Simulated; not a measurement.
# Nb2N: a line through an energy map

Aim: follow the energy of Nb₂N (P-3m1, No. 164; 3 atoms in the cell) along one coordinate, lattice constant c, with the other held at lattice constant a (and b) = 3.361 Å.

Program: an electronic-structure code. Level of theory: DFT PBE, scalar-relativistic, plane waves, PAW. These are calculated values, not measurements.

18 further runs of the same task are left out: 18 set aside as unsound or not needed. Runs told in other sessions of the task aren't counted.

## Step 1: Starting point

It takes space group P-3m1 (No. 164, trigonal). Conventional cell: a = 3.141 Å, b = 3.141 Å, c = 4.846 Å, α = 90.00°, β = 90.00°, γ = 120.00°. Nb (site symmetry 3m) is surrounded by 3 N at 2.17 Å. Around N (site symmetry -3m) lie 6 Nb at 2.17 Å.

As a file:

```xyz
3
Lattice="3.1409 0.0000 0.0000 -1.5704 2.7201 0.0000 0.0000 0.0000 4.8455" Properties=species:S:1:pos:R:3 pbc="T T T"
Nb    1.5704    0.9067    1.2278
Nb    0.0000    1.8134    3.6177
N     0.0000    0.0000    2.4228
```

It goes back to an entry of the Materials Project, which need not be the stable form.

It is the result of an earlier relaxation at this level (volume 13.80 Å³/atom; gap on the mesh: none (metal)).

## Step 2: Plan of the line

The energy is mapped over the lattice constants a and c of the conventional cell.

- lattice constant a (and b): 7 values from 2.921 to 3.361 Å
- lattice constant c: 7 values from 4.603 to 5.088 Å

Nothing else is relaxed (fractional coordinates fixed). Energies count from the relaxed crystal. Points are written as (first, second).

## Step 3: The run at (3.361 Å, 4.603 Å)

File input.yaml:

```yaml
crystal:
  lattice:
    - [3.3607, 0.0, 0.0]
    - [-1.68035, 2.9104515745, 0.0]
    - [0.0, 0.0, 4.6032]
  atoms:
    - { symbol: Nb, position: [0.6666666667, 0.3333333333, 0.253392101] }
    - { symbol: Nb, position: [0.3333333333, 0.6666666667, 0.746607899] }
    - { symbol: "N", position: [0.0, 0.0, 0.5] }
basis:
  ecutwfc: 520.0
kpoints:
  mp_grid: { grid: [15, 15, 8] }
hamiltonian:
  xc: pbe
  pseudopotentials: { kind: paw, paw: { folder: soft_1 } }
scf:
  occupations: { method: gaussian, width: 0.15 }
output:
  forces: true
  stress: true
  eigenvalues: true
```

On the command line:

```sh
$ dft run input.yaml --threads 2 --pin off --max-ram 4096MiB --backend cpu --events-out ev --progress --plain --runs-dir out
```

Output (excerpt; [...] marks lines left out):

```text
Warning: RAYON_NUM_THREADS=2 ignored (pool sized by the plan → 2); use --threads N
[...]
Pseudopotentials: kind: paw
Pseudopotential: Nb, paw, valence charge 13, recommended cutoff 420 eV (normal), <dir>
Pseudopotential: N, paw, valence charge 5, recommended cutoff 420 eV (normal), <dir>
Functional definition: PBE
[...]
Crystal: 3 atoms, lattice volume = 45.025 Å³
Basis set: ecut = 520 eV, 1229 PW (Γ), exchange–correlation on 50×50×72 points (8 copies of the dense FFT grid, shifted against one another)
Bands: 20, of which v1, the nominal top of the filled ones, is band 16 counted from 1 (15 counted from 0)
Symmetry: 12 space group operations
Space group: P-3m1 (ITA 164), of the structure as read, at distance tolerance 3.6e-5 Å
k-points: 192 of 1800
[...]
SCF iter   1: F=—  HF=-9491.630204 eV  |F-HF|=—  |Δ(HF+E_count)|=         —  Δρ=7.21e-2  dr2=3.43e0  ethr=3.10e-3  ⟨swp⟩=5.0  Hψ=15137  notcnv=0
[...]
SCF iter   8: F=-9490.599602 eV  HF=-9490.599602 eV  |F-HF|=4.18e-9  |Δ(HF+E_count)|=   6.28e-8  Δρ=4.37e-6  dr2=1.15e-8  ethr=3.23e-10  ⟨swp⟩=5.8  Hψ=15831  notcnv=0
the search or the solves at the SCF's close seem to have found levels that the self-consistency loop had missed (the run counts 1). By its estimate they hold under 1e-12 electrons; where the run keeps them, the occupations were computed again with them
[...]
SCF converged after 8 iterations
Free energy (F): -9490.599602 eV
[...]
E sigma→0 (E₀):  -9490.592274 eV
Entropy (-TS):   -0.014657 eV (-4.886 meV/atom)
Fermi energy:    16.330292 eV
[...]
--- Forces (eV/Å), atoms counted from 1 ---
  atom   1  Nb     0.00000000    -0.00000000     1.10937315
  atom   2  Nb    -0.00000000     0.00000000    -1.10937315
  atom   3  N     -0.00000000     0.00000000     0.00000000
[...]
--- Stress (GPa, compression-positive) ---
      -25.366873       0.000000       0.000000
        0.000000     -25.366873       0.000000
        0.000000       0.000000       0.065777
  P = ⅓ Tr σ = -16.8893 GPa (-168.893 kbar)
--- Band table (eV; the first three rows and the last of 192) ---
  k-point 0: bands = ["-39.1525", "-38.9751", "-15.5971", "-15.0957", "-15.0957", "-14.8972", "-14.8972", "-14.6050", "0.7072", "9.8797", "10.8933", "10.8933", "13.3336", "15.8803", "15.8803", "16.3508", "16.3508", "17.0819", "17.1134", "17.6336"]
[...]
```

Wall time 13 s (2 threads of Arm Neoverse N1, shared host); peak memory 0.45 GiB.

That is 163 meV/atom from the zero.

## Step 4: Point (3.361 Å, 4.684 Å)

input.yaml: that of step 3 with these lines changed.

```diff
@@ -4,3 +4,3 @@
     - [-1.68035, 2.9104515745, 0.0]
-    - [0.0, 0.0, 4.6032]
+    - [0.0, 0.0, 4.684]
   atoms:
```

On the command line:

```sh
$ dft run input.yaml --threads 2 --pin off --max-ram 4096MiB --backend cpu --events-out ev --progress --plain --runs-dir out
```

Output (excerpt; [...] marks lines left out):

```text
[...]
SCF converged after 8 iterations
Free energy (F): -9490.584461 eV
[...]
E sigma→0 (E₀):  -9490.577032 eV
Entropy (-TS):   -0.014858 eV (-4.953 meV/atom)
Fermi energy:    16.031599 eV
[...]
--- Forces (eV/Å), atoms counted from 1 ---
  atom   1  Nb     0.00000000    -0.00000000     1.09963231
  atom   2  Nb    -0.00000000     0.00000000    -1.09963231
  atom   3  N      0.00000000     0.00000000     0.00000000
[...]
--- Stress (GPa, compression-positive) ---
      -26.877206       0.000000      -0.000000
        0.000000     -26.877206       0.000000
       -0.000000       0.000000      -6.119603
  P = ⅓ Tr σ = -19.9580 GPa (-199.580 kbar)
--- Band table (eV; the first three rows and the last of 192) ---
  k-point 0: bands = ["-39.5105", "-39.3539", "-15.9193", "-15.4420", "-15.4420", "-15.2675", "-15.2675", "-15.0005", "0.4218", "9.6173", "10.6769", "10.6769", "12.9740", "15.6307", "15.6307", "16.0248", "16.0248", "16.6266", "16.7699", "17.2700"]
[...]
```

Run time: 11 s. Hardware: 2 threads of Arm Neoverse N1, shared host; peak memory 0.45 GiB.

On the map this point reads 168 meV/atom.

## Step 5: Grid point (3.361 Å, 4.765 Å)

input.yaml: that of step 4 with these lines changed.

```diff
@@ -4,3 +4,3 @@
     - [-1.68035, 2.9104515745, 0.0]
-    - [0.0, 0.0, 4.684]
+    - [0.0, 0.0, 4.7648]
   atoms:
```

On the command line:

```sh
$ dft run input.yaml --threads 2 --pin off --max-ram 4096MiB --backend cpu --events-out ev --progress --plain --runs-dir out
```

Output (excerpt; [...] marks lines left out):

```text
Warning: RAYON_NUM_THREADS=2 ignored (pool sized by the plan → 2); use --threads N
[...]
Pseudopotentials: kind: paw
Pseudopotential: Nb, paw, valence charge 13, recommended cutoff 420 eV (normal), <dir>
Pseudopotential: N, paw, valence charge 5, recommended cutoff 420 eV (normal), <dir>
Functional definition: PBE
[...]
Crystal: 3 atoms, lattice volume = 46.605 Å³
Basis set: ecut = 520 eV, 1241 PW (Γ), exchange–correlation on 50×50×72 points (8 copies of the dense FFT grid, shifted against one another)
Bands: 20, of which v1, the nominal top of the filled ones, is band 16 counted from 1 (15 counted from 0)
Symmetry: 12 space group operations
Space group: P-3m1 (ITA 164), of the structure as read, at distance tolerance 3.6e-5 Å
k-points: 192 of 1800
[...]
SCF iter   1: F=—  HF=-9491.672095 eV  |F-HF|=—  |Δ(HF+E_count)|=         —  Δρ=7.18e-2  dr2=3.76e0  ethr=3.10e-3  ⟨swp⟩=5.0  Hψ=14962  notcnv=0
[...]
SCF iter   8: F=-9490.540072 eV  HF=-9490.540072 eV  |F-HF|=6.32e-9  |Δ(HF+E_count)|=   1.05e-7  Δρ=5.27e-6  dr2=1.75e-8  ethr=3.23e-10  ⟨swp⟩=5.9  Hψ=16013  notcnv=0
[...]
SCF converged after 8 iterations
Free energy (F): -9490.540072 eV
[...]
E sigma→0 (E₀):  -9490.532619 eV
Entropy (-TS):   -0.014904 eV (-4.968 meV/atom)
Fermi energy:    15.740295 eV
[...]
--- Forces (eV/Å), atoms counted from 1 ---
  atom   1  Nb     0.00000000     0.00000000     1.09600830
  atom   2  Nb     0.00000000    -0.00000000    -1.09600830
  atom   3  N     -0.00000000     0.00000000     0.00000000
[...]
--- Stress (GPa, compression-positive) ---
      -28.180355       0.000000       0.000000
        0.000000     -28.180355      -0.000000
        0.000000      -0.000000     -11.791216
  P = ⅓ Tr σ = -22.7173 GPa (-227.173 kbar)
--- Band table (eV; the first three rows and the last of 192) ---
  k-point 0: bands = ["-39.8589", "-39.7208", "-16.2337", "-15.7793", "-15.7793", "-15.6261", "-15.6261", "-15.3842", "0.1477", "9.3635", "10.4712", "10.4712", "12.6279", "15.3846", "15.3846", "15.7124", "15.7124", "16.1580", "16.4626", "16.9165"]
[...]
```

Run time: 11 s. Hardware: 2 threads of Arm Neoverse N1, shared host; peak memory 0.45 GiB.

That is 183 meV/atom from the zero.

## Step 6: Grid point (3.361 Å, 4.846 Å)

input.yaml: that of step 5 with these lines changed.

```diff
@@ -4,3 +4,3 @@
     - [-1.68035, 2.9104515745, 0.0]
-    - [0.0, 0.0, 4.7648]
+    - [0.0, 0.0, 4.8455179369]
   atoms:
```

On the command line:

```sh
$ dft run input.yaml --threads 2 --pin off --max-ram 4096MiB --backend cpu --events-out ev --progress --plain --runs-dir out
```

Output (excerpt; [...] marks lines left out):

```text
Warning: RAYON_NUM_THREADS=2 ignored (pool sized by the plan → 2); use --threads N
[...]
Pseudopotentials: kind: paw
Pseudopotential: Nb, paw, valence charge 13, recommended cutoff 420 eV (normal), <dir>
Pseudopotential: N, paw, valence charge 5, recommended cutoff 420 eV (normal), <dir>
Functional definition: PBE
[...]
Crystal: 3 atoms, lattice volume = 47.395 Å³
Basis set: ecut = 520 eV, 1255 PW (Γ), exchange–correlation on 50×50×80 points (8 copies of the dense FFT grid, shifted against one another)
Bands: 20, of which v1, the nominal top of the filled ones, is band 16 counted from 1 (15 counted from 0)
Symmetry: 12 space group operations
Space group: P-3m1 (ITA 164), of the structure as read, at distance tolerance 3.6e-5 Å
k-points: 192 of 1800
[...]
SCF iter   1: F=—  HF=-9491.650846 eV  |F-HF|=—  |Δ(HF+E_count)|=         —  Δρ=7.17e-2  dr2=3.92e0  ethr=3.10e-3  ⟨swp⟩=5.0  Hψ=14899  notcnv=0
[...]
SCF iter   8: F=-9490.469074 eV  HF=-9490.469074 eV  |F-HF|=7.25e-9  |Δ(HF+E_count)|=   1.24e-7  Δρ=5.64e-6  dr2=2.03e-8  ethr=3.23e-10  ⟨swp⟩=5.8  Hψ=16009  notcnv=0
[...]
SCF converged after 8 iterations
Free energy (F): -9490.469074 eV
[...]
E sigma→0 (E₀):  -9490.461583 eV
Entropy (-TS):   -0.014982 eV (-4.994 meV/atom)
Fermi energy:    15.455118 eV
[...]
--- Forces (eV/Å), atoms counted from 1 ---
  atom   1  Nb     0.00000000    -0.00000000     1.09680656
  atom   2  Nb    -0.00000000     0.00000000    -1.09680656
  atom   3  N      0.00000000     0.00000000     0.00000000
[...]
--- Stress (GPa, compression-positive) ---
      -29.310199       0.000000      -0.000000
        0.000000     -29.310199       0.000000
       -0.000000       0.000000     -16.935796
  P = ⅓ Tr σ = -25.1854 GPa (-251.854 kbar)
--- Band table (eV; the first three rows and the last of 192) ---
  k-point 0: bands = ["-40.1975", "-40.0759", "-16.5404", "-16.1076", "-16.1076", "-15.9731", "-15.9731", "-15.7561", "-0.1154", "9.1181", "10.2757", "10.2757", "12.2947", "15.1393", "15.1393", "15.4156", "15.4156", "15.7076", "16.1599", "16.5730"]
[...]
```

Wall time 12 s (2 threads of Arm Neoverse N1, shared host); peak memory 0.46 GiB.

Energy on the map's scale: 206 meV/atom.

## Step 7: Grid point (3.361 Å, 4.926 Å)

input.yaml: that of step 6 with these lines changed.

```diff
@@ -4,3 +4,3 @@
     - [-1.68035, 2.9104515745, 0.0]
-    - [0.0, 0.0, 4.8455179369]
+    - [0.0, 0.0, 4.9263]
   atoms:
```

On the command line:

```sh
$ dft run input.yaml --threads 2 --pin off --max-ram 4096MiB --backend cpu --events-out ev --progress --plain --runs-dir out
```

Output (excerpt; [...] marks lines left out):

```text
[...]
SCF converged after 8 iterations
Free energy (F): -9490.373974 eV
[...]
E sigma→0 (E₀):  -9490.366207 eV
Entropy (-TS):   -0.015534 eV (-5.178 meV/atom)
Fermi energy:    15.174673 eV
[...]
--- Forces (eV/Å), atoms counted from 1 ---
  atom   1  Nb     0.00000000    -0.00000000     1.10179767
  atom   2  Nb     0.00000000     0.00000000    -1.10179767
  atom   3  N      0.00000000     0.00000000     0.00000000
[...]
--- Stress (GPa, compression-positive) ---
      -30.312367       0.000000       0.000000
       -0.000000     -30.312367      -0.000000
        0.000000      -0.000000     -21.533990
  P = ⅓ Tr σ = -27.3862 GPa (-273.862 kbar)
--- Band table (eV; the first three rows and the last of 192) ---
  k-point 0: bands = ["-40.5272", "-40.4202", "-16.8401", "-16.4275", "-16.4275", "-16.3096", "-16.3096", "-16.1170", "-0.3684", "8.8803", "10.0895", "10.0895", "11.9730", "14.8905", "14.8905", "15.1369", "15.1369", "15.2740", "15.8608", "16.2384"]
[...]
```

Wall time 12 s (2 threads of Arm Neoverse N1, shared host); peak memory 0.46 GiB.

Energy on the map's scale: 238 meV/atom.

## Step 8: The run at (3.361 Å, 5.007 Å)

input.yaml: that of step 7 with these lines changed.

```diff
@@ -4,3 +4,3 @@
     - [-1.68035, 2.9104515745, 0.0]
-    - [0.0, 0.0, 4.9263]
+    - [0.0, 0.0, 5.007]
   atoms:
```

On the command line:

```sh
$ dft run input.yaml --threads 2 --pin off --max-ram 4096MiB --backend cpu --events-out ev --progress --plain --runs-dir out
```

Output (excerpt; [...] marks lines left out):

```text
[...]
SCF converged after 8 iterations
Free energy (F): -9490.257753 eV
[...]
E sigma→0 (E₀):  -9490.249526 eV
Entropy (-TS):   -0.016453 eV (-5.484 meV/atom)
Fermi energy:    14.898496 eV
[...]
--- Forces (eV/Å), atoms counted from 1 ---
  atom   1  Nb    -0.00000000     0.00000000     1.11145858
  atom   2  Nb     0.00000000    -0.00000000    -1.11145858
  atom   3  N     -0.00000000     0.00000000     0.00000000
[...]
--- Stress (GPa, compression-positive) ---
      -31.229114       0.000000       0.000000
        0.000000     -31.229114       0.000000
        0.000000       0.000000     -25.556792
  P = ⅓ Tr σ = -29.3383 GPa (-293.383 kbar)
--- Band table (eV; the first three rows and the last of 192) ---
  k-point 0: bands = ["-40.8478", "-40.7536", "-17.1322", "-16.7389", "-16.7389", "-16.6356", "-16.6356", "-16.4665", "-0.6110", "8.6504", "9.9127", "9.9127", "11.6625", "14.6357", "14.6357", "14.8578", "14.8789", "14.8789", "15.5654", "15.9131"]
[...]
```

Wall time 12 s (2 threads of Arm Neoverse N1, shared host); peak memory 0.46 GiB.

Energy on the map's scale: 277 meV/atom.

## Step 9: What came out

```
lattice constant c (Å)  step  energy (meV/atom)  slope (meV/atom per Å)  pressure (GPa)  largest force on an atom (eV/Å)
                 4.603     3                163                      −1           −16.9                            1.109
                 4.684     4                168                     125           −20.0                            1.100
                 4.765     5                183                     240           −22.7                            1.096
                 4.846     6                206                     345           −25.2                            1.097
                 4.926     7                238                     438           −27.4                            1.102
                 5.007     8                277                     520           −29.3                            1.111
                 5.088     –                322                     592           −31.1                            1.129
```

Energies count from the relaxed crystal. Rows without a step come from runs not printed here or follow by symmetry. Slopes come from the forces (and the stress, where the cell changes), not from differences of energies.

In words: The lowest point computed is at the end of the line, 4.603 Å, but the slope there points inward, so the minimum lies between it and the next point. The highest point computed, at 5.088 Å, lies 159 meV/atom above the lowest. This is one cut through a surface in two coordinates; the map's lowest point lies off it. With the other coordinates free, the energies away from the reference would be the same or lower. Spin polarisation is off in the runs that give these values; a magnetic solution could lie lower.
